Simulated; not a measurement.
Cd2TeSe (R3m) from a database structure was relaxed with 3 functionals in a PAW code, cell and atoms free, the symmetry of the start kept (meshes: PBE 6×6×6, r2SCAN 6×6×6, PBEsol 6×6×6). Spin-unpolarised throughout; all numbers are computed.

The PBEsol result:
```yaml
crystal:
  lattice:
    - [2.22372, 1.28387, 7.25757]
    - [-2.22372, 1.28387, 7.25757]
    - [0.00000, -2.56773, 7.25757]
  atoms:
    - { symbol: Cd, position: [0.00522, 0.00522, 0.00522] }
    - { symbol: Cd, position: [0.49491, 0.49491, 0.49491] }
    - { symbol: Te, position: [0.62391, 0.62391, 0.62391] }
    - { symbol: Se, position: [0.12597, 0.12597, 0.12597] }
```

The symmetry is R3m (No. 160, trigonal); conventional cell a = 4.447 Å, c = 21.773 Å, 31.08 Å³ an atom. Cd has 1 Se at 2.63 Å and 3 Te at 2.77 Å; Cd has 3 Se at 2.68 Å and 1 Te at 2.81 Å; Te has 4 Cd at 2.77–2.81 Å; Se has 4 Cd at 2.63–2.68 Å.

(1) Order the functionals by the relaxed volume, smallest first.
A. PBEsol
B. r2SCAN
C. PBE

(2) What lattice does PBE give?

(3) What lattice does r2SCAN give?

(4) Held at the r2SCAN cell, what mean stress does PBE find, and does its sign point to its own minimum?

## Answers

(1) A (31.08 Å³/atom), B (32.00 Å³/atom), C (32.95 Å³/atom).

(2) a = 4.535 Å, c = 22.201 Å; the volume differs by +6.0 % from PBEsol's. Around Cd lie 1 Se at 2.68 Å and 3 Te at 2.82 Å; around Cd lie 3 Se at 2.74 Å and 1 Te at 2.86 Å; around Te lie 4 Cd at 2.82–2.86 Å (further sites aren't listed).

(3) a = 4.491 Å, c = 21.990 Å; the volume differs by +3.0 % from PBEsol's. Around Cd lie 1 Se at 2.65 Å and 3 Te at 2.80 Å; around Cd lie 3 Se at 2.71 Å and 1 Te at 2.84 Å; around Te lie 4 Cd at 2.80–2.84 Å (further sites aren't listed).

(4) Yes. PBE +1.18 GPa, and its relaxed volume is +3.0 % from r2SCAN's. Compression counts positive, so a positive stress asks for a larger cell.

Wall times with 4 atoms in the input: PBE band structure, 32 s; PBE relaxation, 54 s; PBEsol relaxation, 69 s; r2SCAN relaxation, 1.8 min. They ran on 2 threads of Arm Neoverse N1. Launch command: `dft run input.yaml --threads 2 --pin off --max-ram 2211MiB --backend cpu --events-out ev --progress --plain --runs-dir out`. The times give a sense of scale, and aren't a controlled comparison. The hosts were shared with other jobs. The program was a development build.
